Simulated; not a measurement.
**Zone-centre modes in K2PtCl6**

Theory: DFT PBEsol, scalar-relativistic, plane waves, PAW. The runs took a 420 eV cutoff, a Γ-centred 6×6×6 mesh and Gaussian smearing (0.05 eV). Spin–orbit coupling is left out, which can shift energies with elements as heavy as these. No spin polarisation.

Reference structure (relaxed at this level):

```
CELL_PARAMETERS angstrom
0.00000 4.86157 4.86157
4.86157 0.00000 4.86157
4.86157 4.86157 0.00000
ATOMIC_POSITIONS crystal
K 0.25000 0.25000 0.25000
K 0.75000 0.75000 0.75000
Pt 0.00000 0.00000 0.00000
Cl 0.76165 0.23835 0.23835
Cl 0.23835 0.76165 0.23835
Cl 0.23835 0.76165 0.76165
Cl 0.76165 0.23835 0.76165
Cl 0.23835 0.23835 0.76165
Cl 0.76165 0.76165 0.23835
```

Harmonic modes by finite displacements of 0.02 Å, without the LO–TO term.

Task: At this geometry, is the structure stable against these modes?

Result: No: 3 modes are unstable, the strongest at 24i cm⁻¹.

Task: List the wavenumbers in cm⁻¹.

Result: 24i, 24i, 24i, 0, 0, 0, 63, 63, 63, 67, 67, 67, 133, 133, 133, 152, 152, 152, 173, 173, 173, 317, 317, 336, 336, 336, 345.

Cost: 1 run of about 2.9 core-minutes, on Arm Neoverse V2 (shared hosts).